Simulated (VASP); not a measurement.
A calculation with VASP 6.6.1 of Cu2S (native input, structure from a POSCAR):

Contents of INCAR:

```
SYSTEM = Cu2S
PREC = Accurate
ENCUT = 550
EDIFF = 1E-7
ISMEAR = 0
SIGMA = 0.1
LREAL = .FALSE.
LASPH = .TRUE.
NELM = 100
ALGO = Normal
ISIF = 2
LWAVE = .FALSE.
LCHARG = .FALSE.
GGA = PE
```

The input KPOINTS:

```
regular mesh
0
G
  7 7 5
  0 0 0
```

File POSCAR:

```
Cu2S
4.2489
    1.000009914354      0.000000000000      0.000000000000
   -0.500004957165      0.866033989856      0.000000000000
    0.000000000000      0.000000000000      1.262693638353
Cu S
4 2
Direct
    0.0000000000      0.0000000000      0.2500000000
    0.6666666667      0.3333333333      0.2500000000
    0.3333333333      0.6666666667      0.7500000000
    0.0000000000      0.0000000000      0.7500000000
    0.3333333333      0.6666666667      0.2500000000
    0.6666666667      0.3333333333      0.7500000000
```

Potentials or basis: VASP PAW PBE potentials, release 64 (Cu_GW, S_GW).

Launch:

```console
$ cat potpaw_PBE.64/Cu_GW/POTCAR potpaw_PBE.64/S_GW/POTCAR > POTCAR
$ mpirun -np 1 vasp_std > vasp.out
```

The cell comes from a database or a generator and needn't be the stable form of this composition.

**Question.** Write the same calculation in another form: ASE script, structure from a POSCAR.

**Answer.** As run:

File run.py:

```python
from ase.calculators.vasp import Vasp
from ase.dft.bandgap import bandgap
from ase.io import read

atoms = read('POSCAR')
calc = Vasp(
    directory='calc',
    xc='pbe',
    pp='PBE',
    setups={'base': 'minimal', 'Cu': '_GW', 'S': '_GW'},
    prec='Accurate',
    encut=550,
    ediff=1e-07,
    ismear=0,
    sigma=0.1,
    lreal=False,
    lasph=True,
    nelm=80,
    algo='Normal',
    isif=2,
    lwave=False,
    lcharg=True,
    lelf=True,
    lvhar=True,
    kpts=[7, 7, 5],
    gamma=True,
)
atoms.calc = calc

print('energy (eV):', atoms.get_potential_energy())
print('free energy (eV):', atoms.get_potential_energy(force_consistent=True))
print('forces (eV/A):')
print(atoms.get_forces())
print('stress (eV/A^3, Voigt):', atoms.get_stress())
print('Fermi level (eV):', calc.get_fermi_level())
gap, top, bottom = bandgap(calc)
print('band gap (eV):', gap, 'from (spin, k, band)', top, 'to', bottom)
```

File POSCAR:

```
Cu2S
1.0
    4.2489421251      0.0000000000      0.0000000000
   -2.1244710625      3.6796918195      0.0000000000
    0.0000000000      0.0000000000      5.3650590000
Cu S
4 2
Direct
    0.0000000000      0.0000000000      0.2500000000
    0.6666666667      0.3333333333      0.2500000000
    0.3333333333      0.6666666667      0.7500000000
    0.0000000000      0.0000000000      0.7500000000
    0.3333333333      0.6666666667      0.2500000000
    0.6666666667      0.3333333333      0.7500000000
```

Potentials or basis: VASP PAW PBE potentials, release 64 (Cu_GW, S_GW).

The run is started by

```bash
$ python run.py
```

Both were run:

|  | native input, structure from a POSCAR | ASE script, structure from a POSCAR |
| --- | --- | --- |
| Pressure | 0.4 GPa | 0.4 GPa |
| Band gap on the k mesh | none (metal or under the smearing width) | none (metal or under the smearing width) |

Keys that steer only the numerical path or the files written may differ.

Caveat: the run has no spin polarisation.

Time and hardware: of two timed runs behind this (PBE single point; inputs of 6 atoms), the shorter needed 78 s of wall time and the longer 87 s, on one MPI rank of Intel Xeon Platinum 8488C (Sapphire Rapids). The hosts were shared with other jobs, which can slow a run.
